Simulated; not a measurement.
**¹⁷O NMR of the central transition in NbVO₅**

Cell: a Materials Project structure (computed, not necessarily an observed phase).

Space group P4/n:1 (No. 85); a = 6.8800, c = 4.2990 Å.

```
site  Wyckoff  site symmetry       x       y       z
  Nb       2c            4..  0.0000  0.5000  0.7979
   V       2b           -4..  0.5000  0.5000  0.5000
  O5       8g              1  0.4923  0.2899  0.2760
  O7       2c            4..  0.0000  0.5000  0.2117
```

One atom of each set is listed.

All values are calculated (DFT, r2SCAN, plane waves and PAW, scalar-relativistic, 500 eV cutoff, Γ-centred 4×4×5 k-points, Fermi–Dirac smearing 0.02 eV), not measured.

¹⁷O has I = 5/2 and Q = -25.58 mb (Pyykkö 2018); at 14.1 T its Larmor frequency is ν₀ = 81.4 MHz. Only the quadrupole interaction is simulated: positions count from each site's isotropic chemical shift, and J coupling is left out, as are shift anisotropy and dipolar coupling, which fast spinning averages.

Problem. Simulate the second-order pattern (fast magic-angle spinning, Gaussian broadening 0.02 kHz) of site O5 (1 V at 1.74 Å, 1 Nb at 2.02 Å, angle 155°).

Solution. The calculation gives C_Q = -2.43 MHz and η = 0.05, so ν_Q = 0.364 MHz and the centre of gravity lies at -5.34 ppm (-0.435 kHz).

(offset (kHz), height): (-1.126, 0), (-1.081, 3), (-1.036, 5), (-0.991, 5), (-0.946, 5), (-0.900, 5), (-0.855, 6), (-0.810, 6), (-0.765, 6), (-0.720, 8), (-0.675, 74), (-0.630, 56), (-0.585, 43), (-0.540, 38), (-0.495, 36), (-0.450, 35), (-0.405, 36), (-0.360, 37), (-0.315, 40), (-0.269, 46), (-0.224, 58), (-0.179, 100), (-0.134, 33), (-0.089, 0)

At O5 V_zz runs parallel to the line that joins its two neighbours (within 2°).

At this cell the r2SCAN pressure is -9 GPa, so with r2SCAN the cell would shrink if it were relaxed. The entry's cell may itself be off. The largest force is 1.0 eV/Å, so the atoms aren't at the calculated equilibrium and relaxing them would move these values. Without spin–orbit coupling (the program notes it for Nb) the gradients can shift by some per cent, and by up to a factor of two, as the program warns.

The run took 44 s of wall time (44 s of CPU time) and 0.97 GiB at its peak, on 1 thread of Arm Neoverse V2 (aarch64; 8 cores open to the job, memory cap 2.5 GiB, no GPU), a shared host with a load of 0.6 a core.
